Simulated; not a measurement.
## KCl: the change of pressure and formation energy with volume per atom

Plane-wave density functional theory, PAW datasets, Gaussian smearing 0.05 eV: one cell in which all forces lie under 0.002 eV/angstrom; stress (xx yy zz yz xz xy) and pressure positive in compression; site moments are of spin alone; formation energy from the elements run alike, uncorrected. The results are calculated, by an electronic-structure code.

Cell of the first row (space group Pm-3m, No. 221):
```
CELL_PARAMETERS angstrom
3.64610 0.00000 0.00000
0.00000 3.64610 0.00000
0.00000 0.00000 3.64610
ATOMIC_POSITIONS crystal
K 0.00000 0.00000 0.00000
Cl 0.50000 0.50000 0.50000
```

Settings of every row: paw set soft_2; functional PBE; spin treatment none; moment partition spheres; spin axis none; wave cutoff 420 eV; k mesh 10x10x10; SCF start atoms; lower state search light; symmetry use detected.

Atom first moment, atom hubbard u: 0 on all atoms.

```
row  volume per atom (Å³)  pressure (GPa)  formation energy (eV per atom)  energy above relaxed cell (meV per atom)
  1                24.235           4.089                          -1.878                                     43.83
  2                24.896           3.155                         -1.8929                                     28.94
  3                27.082               ?                               ?                                         ?
  4                27.646           0.397                         -1.9211                                      0.69
  5                27.883           0.225                         -1.9216                                      0.23
  6                 28.21           0.001                         -1.9218                                         0
  7                28.775          -0.352                         -1.9212                                      0.63
  8                29.339          -0.667                         -1.9194                                      2.44
```

Question: what pressure and formation energy should row 3 give?

Worked fit of pressure. Take u = (V_r/V)^(2/3) − 1 with V_r = 27.883 Å³ an atom, which is twice the finite (Eulerian) strain; such expansions in the strain, on which the Birch-Murnaghan equation of state is built, carry the rest volume and the bulk modulus. The shown rows have u = 0.09799, 0.07847, 0.00571, 0, -0.00774, -0.02077, -0.03336. Least squares give pressure = 0.225 + 29.645 × u + 90.53 × u² + 95.5 × u³ GPa; a parabola predicts inner rows, each left out in turn, worse (root mean square 0.0074 against 0.0013 GPa). The rows lie off it by 0.000, 0.000, 0.000, 0.000, 0.000, 0.001, 0.000. The pressure vanishes at u = -0.0078, or V = 28.21 Å³ an atom, and there the bulk modulus at fixed shape and fractions is B = −V dP/dV = (2/3)(1 + u) dP/du = 18.7 GPa. The withheld row has u = 0.01962, so the fit gives 0.225 + 29.645 × (0.01962) + 90.53 × (0.01962)² + 95.5 × (0.01962)³ = 0.842 GPa.

The calculation gave 0.843 GPa. The fit lies 0.001 GPa (0.021 % of the column's range) below it, one unit of the last digit.

Worked fit of formation energy. Take u = (V_r/V)^(2/3) − 1 with V_r = 27.883 Å³ an atom, which is twice the finite (Eulerian) strain; such expansions in the strain, on which the Birch-Murnaghan equation of state is built, carry the rest volume and the bulk modulus. The shown rows have u = 0.09799, 0.07847, 0.00571, 0, -0.00774, -0.02077, -0.03336. Least squares give formation energy = −1.92158 + 0.0592 × u + 3.78 × u² + 1.57 × u³ eV per atom; a parabola predicts inner rows, each left out in turn, worse (root mean square 0.00013 against 3e-05 eV per atom). All shown rows lie on it to the printed digit. The withheld row has u = 0.01962, so the fit gives −1.92158 + 0.0592 × (0.01962) + 3.78 × (0.01962)² + 1.57 × (0.01962)³ = -1.9190 eV per atom.

The calculation gave -1.919 eV per atom. The fit meets it to the printed digit.

The other values of row 3: energy above relaxed cell 2.86 meV per atom.

Timing: 8 timed runs behind this (PBE single point; inputs of 2 atoms) took 0.81 to 1.1 s of wall time each (median 0.88 s), on 4 threads of Intel Xeon Platinum 8259CL (Skylake/Cascade Lake). Launch command: `dft run input.yaml --threads 4 --pin off --max-ram 7168MiB --backend cpu --events-out ev --progress --plain --runs-dir out`. The hosts were shared, so the times are rough. The program was a development build.
